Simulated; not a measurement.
**ScF3 (R32): the equilibrium volume**

At what volume is ScF3 (R32) free of pressure?

Program: an electronic-structure code. Level of theory: DFT PBE, scalar-relativistic, plane waves, PAW. These are calculated values, not measurements.

3 further runs of the same task are left out: 3 set aside as unsound or not needed.

## 1. The starting structure

The structure is trigonal, space group R32 (No. 155). The conventional cell has a = 5.714 Å, b = 5.714 Å, c = 6.993 Å, α = 90.00°, β = 90.00°, γ = 120.00°. Around Sc (site symmetry 32) lie 6 F at 2.02 Å. F (site symmetry 2) has 2 Sc at 2.02 Å as nearest neighbours.

Coordinates:

```cif
data_structure
_symmetry_space_group_name_H-M 'P 1'
_symmetry_Int_Tables_number 1
_cell_length_a 4.0393
_cell_length_b 4.0393
_cell_length_c 4.0393
_cell_angle_alpha 90.024
_cell_angle_beta 90.024
_cell_angle_gamma 90.024
_cell_volume 65.91
loop_
_atom_site_label
_atom_site_type_symbol
_atom_site_fract_x
_atom_site_fract_y
_atom_site_fract_z
_atom_site_occupancy
Sc1 Sc 0.00000 0.00000 0.00000 1
F1 F 0.50000 0.00193 0.99807 1
F2 F 0.00193 0.99807 0.50000 1
F3 F 0.99807 0.50000 0.00193 1
```

## 2. At the starting volume (PBE, 6×6×6 mesh)

Contents of input.yaml:

```yaml
crystal:
  lattice:
    - [2.8568377683, 1.6493960546, 2.3311475933]
    - [-2.8568377683, 1.6493960546, 2.3311475933]
    - [0.0, -3.2987921091, 2.3311475933]
  atoms:
    - { symbol: Sc, position: [0.0, 0.0, 0.0] }
    - { symbol: F, position: [0.5, 0.00193025, 0.99806975] }
    - { symbol: F, position: [0.00193025, 0.99806975, 0.5] }
    - { symbol: F, position: [0.99806975, 0.5, 0.00193025] }
basis:
  ecutwfc: 420
kpoints:
  mp_grid: { grid: [6, 6, 6] }
hamiltonian:
  xc: pbe
scf:
  occupations: { method: gaussian, width: 0.1 }
output:
  forces: true
  stress: true
  eigenvalues: true
```

Command:

```sh
> dft run input.yaml --threads 8 --pin off --max-ram 14336MiB --backend cpu --events-out ev --progress --plain --runs-dir out
```

The program printed:

```text
Warning: RAYON_NUM_THREADS=8 ignored (pool sized by the plan → 8); use --threads N
Engine: dft, aarch64-unknown-linux-gnu
Pseudopotentials: kind: paw
Pseudopotential: Sc, paw, valence charge 11, recommended cutoff 420 eV (normal), Sc.paw
Pseudopotential: F, paw, valence charge 7, recommended cutoff 420 eV (normal), F.paw
Functional definition: PBE
  parameter kappa = 0.804
  parameter beta = 0.06672455060314922
  exchange = pbe_x(kappa = kappa, mu = beta*pi^2/3)
  correlation = pbe_c(beta = beta)
Crystal: 4 atoms, lattice volume = 65.907 Å³
Basis set: ecut = 420 eV, 1309 PW (Γ), exchange–correlation on 54×54×54 points (8 copies of the dense FFT grid, shifted against one another)
Bands: 20, of which v1, the nominal top of the filled ones, is band 16 counted from 1 (15 counted from 0)
Symmetry: 6 space group operations
Space group: R32 (ITA 155), of the structure as read, at distance tolerance 4.0e-5 Å
k-points: 32 of 216 (time reversal used)
Non-local potential: Sc, projectors of the file, l = 0: 3, l = 1: 2, l = 2: 3, l = 3: 1
Non-local potential: F, projectors of the file, l = 0: 2, l = 1: 2, l = 2: 1
PAW form: soft (Blöchl's): semilocal exchange-correlation on the pseudo side does not see the compensation charge
PAW one-centre angular grid: Sc, 590 points (default); XC on 64 Gauss nodes
PAW one-centre angular grid: F, 110 points (default); XC on 64 Gauss nodes
Initial density: superposition of atomic densities (neutral atoms: chi_scale 0, normalization atom), corrected by the library's trained network
Initial wavefunctions: pseudopotential atomic-orbital guess
Functional: x = pbe(κ = 0.804, μ = 0.2195149727645171), c = pbe(β = 0.06672455060314922)
SCF iter   1: F=—  HF=-4568.456620 eV  |F-HF|=—  |Δ(HF+E_count)|=         —  Δρ=5.08e-4  dr2=4.30e-5  ethr=1.77e-3  ⟨swp⟩=5.2  Hψ=2719  notcnv=0
preconditioner: auto → Resta (q_TF=auto, 2.419 Å⁻¹)  ε∞=3.1  [insulator: Δε(μ)=6.235 eV  Ē_g=17.110 eV  σ=0.100 eV  W_gap=1.00  n_scr=18 (ndim 8)  ℏωp=25.1 eV  f_vac=0.299  D(μ)=0.00/eV (n_scr^D=0)  ε∞_Penn≈3.1]
SCF iter   2: F=—  HF=-4568.456820 eV  |F-HF|=—  |Δ(HF+E_count)|=   2.00e-4  Δρ=3.18e-4  dr2=2.53e-5  ethr=1.34e-7  ⟨swp⟩=2.6  Hψ=1504  notcnv=0
SCF iter   3: F=—  HF=-4568.456914 eV  |F-HF|=—  |Δ(HF+E_count)|=   9.39e-5  Δρ=1.28e-4  dr2=8.42e-6  ethr=7.90e-8  ⟨swp⟩=2.1  Hψ=950  notcnv=0
SCF iter   4: F=—  HF=-4568.456928 eV  |F-HF|=—  |Δ(HF+E_count)|=   1.41e-5  Δρ=4.66e-5  dr2=6.49e-7  ethr=2.63e-8  ⟨swp⟩=2.1  Hψ=969  notcnv=0
SCF iter   5: F=—  HF=-4568.456928 eV  |F-HF|=—  |Δ(HF+E_count)|=   4.68e-7  Δρ=1.93e-5  dr2=1.23e-7  ethr=2.03e-9  ⟨swp⟩=2.3  Hψ=852  notcnv=0
SCF iter   6: F=-4568.456928 eV  HF=-4568.456928 eV  |F-HF|=4.19e-9  |Δ(HF+E_count)|=   5.60e-8  Δρ=2.08e-6  dr2=1.94e-9  ethr=3.13e-10  ⟨swp⟩=4.1  Hψ=2058  notcnv=0
SCF 1 converged in 6 iterations: F = -4568.456928 eV  dr2 = 1.94e-9
SCF converged after 6 iterations
Free energy (F): -4568.456928 eV
Harris-Foulkes:  -4568.456928 eV  (|F-HF|=4.19e-9)
Internal energy: -4568.456928 eV  (E = F + TS)
E sigma→0 (E₀):  -4568.456928 eV
Fermi energy:    2.745796 eV
--- Per-component energies (eV) ---
  E_band       = -394.593443
  E_kinetic    = 881.781829
  E_local      = -3389.765991  (includes V_loc(G=0)·N_el)
  E_nonlocal   = 296.854258
  E_hartree    = 1282.676813
  E_xc         = -345.118390
  E_vxc        = -437.690529  (∫ρ·V_xc dr)
  E_paw        = -1555.250208  (= ΣΔE_a)
  E_vpaw       = -311.131869  (= ΣTr[D̂ρ^β])
  E_aug_tail   = 0.006336  (compensation charges beyond the density's cutoff)
  E_ewald      = -1739.641575
  E_smearing   = -0.000000  (= −TS)
  E_closure    = -0.000000  (closes the sum)
  Σ components = -4568.456928   (vs F -4568.456928, Δ=0.00e0)
--- Forces (eV/Å), atoms counted from 1 ---
  atom   1  Sc     0.00000000     0.00000000    -0.00000000
  atom   2  F      0.00626561    -0.01085236     0.00000000
  atom   3  F     -0.01253122     0.00000000     0.00000000
  atom   4  F      0.00626561     0.01085236    -0.00000000
  max |Σ_I F_I| component: 3.47e-18 eV/Å
--- Stress (GPa, compression-positive) ---
        1.622004      -0.000000       0.000000
       -0.000000       1.622004       0.000000
        0.000000       0.000000       1.650048
  P = ⅓ Tr σ = 1.6314 GPa (16.314 kbar)
--- Band table (eV; the first three rows and the last of 32) ---
  k-point 0: bands = ["-46.4361", "-25.0829", "-25.0828", "-25.0828", "-20.3862", "-20.1287", "-20.1287", "-2.0822", "-2.0822", "-2.0808", "-0.9307", "-0.9291", "-0.9291", "-0.8952", "-0.8952", "-0.8930", "5.8639", "5.8647", "5.8647", "7.4196"]
  k-point 1: bands = ["-46.4351", "-25.1883", "-25.0819", "-25.0818", "-20.3333", "-20.1275", "-19.9765", "-2.3574", "-2.0505", "-2.0496", "-1.1542", "-1.0432", "-1.0426", "-0.9575", "-0.9054", "-0.9031", "5.8733", "6.0739", "6.0742", "7.4261"]
  k-point 2: bands = ["-46.4331", "-25.3807", "-25.0800", "-25.0799", "-20.3016", "-20.1251", "-19.6085", "-3.0165", "-1.9606", "-1.9596", "-1.4575", "-1.3072", "-1.3066", "-1.0150", "-0.9023", "-0.8999", "5.8913", "6.4908", "6.4908", "7.4385"]
  k-point 31: bands = ["-46.4240", "-25.4599", "-25.4599", "-25.4595", "-19.4096", "-19.4096", "-19.4094", "-3.4151", "-3.3028", "-3.3028", "-2.5295", "-2.5295", "-2.5286", "-0.3745", "-0.3742", "-0.3742", "7.3689", "7.3695", "7.3695", "10.1477"]
```

Wall time 0.72 s (8 threads of Arm Neoverse V1, shared host); peak memory 0.41 GiB.

In short: volume 16.477 Å³/atom, pressure 1.63 GPa, mesh gap 6.24 eV.

[end of part 1 of 2]
